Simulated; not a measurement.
A series in volume per atom on GaN

All results are calculated. Periodic Kohn-Sham DFT of a crystal at fixed atoms; pressure and stress are positive in compression; the energy is the free energy less that of spherical unpolarised free atoms; site moments are those in the method's own spheres, positive along +z.

Cell of the first row (space group Fm-3m, No. 225):
```
CELL_PARAMETERS angstrom
0.00000 1.95180 1.95180
1.95180 0.00000 1.95180
1.95180 1.95180 0.00000
ATOMIC_POSITIONS crystal
Ga 0.50000 0.50000 0.50000
N 0.00000 0.00000 0.00000
```

Settings of every row: method all-electron PAW; functional PBE; relativity scalar; k mesh 13x13x13; filling fermi-dirac; smearing width 0.02 eV; nucleus gaussian.

Atom start moment: 0 on all atoms.

Limits: all rows lie far from zero pressure; cell far from its zero-pressure volume.

```csv
row,volume per atom (Å³),pressure (GPa)
1,7.436,103.028
2,7.44,102.703
3,7.594,90.617
4,7.752,79.333
5,7.831,?
6,7.91,69.073
7,7.989,64.295
8,8.069,59.736
9,8.227,51.229
10,8.385,43.477
```

Question: what pressure should row 5 give?

Worked fit of pressure. Take u = (V_r/V)^(2/3) − 1 with V_r = 7.91 Å³ an atom, which is twice the finite (Eulerian) strain; such expansions in the strain, on which the Birch-Murnaghan equation of state is built, carry the rest volume and the bulk modulus. The shown rows have u = 0.04206, 0.04168, 0.02755, 0.01354, 0, -0.0066, -0.01318, -0.02586, -0.03813. Least squares give pressure = 69.0864 + 735.479 × u + 1696.17 × u² GPa; a straight line predicts inner rows, each left out in turn, worse (root mean square 1.1 against 0.034 GPa). The rows lie off it by 0.007, 0.015, -0.019, -0.023, -0.013, -0.011, 0.049, 0.028, -0.032 (root mean square 0.025 GPa). The withheld row has u = 0.00671, so the fit gives 69.0864 + 735.479 × (0.00671) + 1696.17 × (0.00671)² = 74.098 GPa.

The calculation gave 74.082 GPa. The fit lies 0.016 GPa (0.027 % of the column's range) above it; its largest miss of a shown row is 0.049 GPa.

Timing: 10 timed runs behind this (inputs of 2 atoms) took 14 to 27 s of wall time each (median 19 s), on one thread of Intel Xeon Platinum 8175M (Skylake/Cascade Lake). Launch command: `dft run input.yaml --threads 1 --pin off --max-ram 3072MiB --backend cpu --events-out ev --progress --plain --runs-dir out`. The hosts were shared, so the times are rough. The program was a development build.
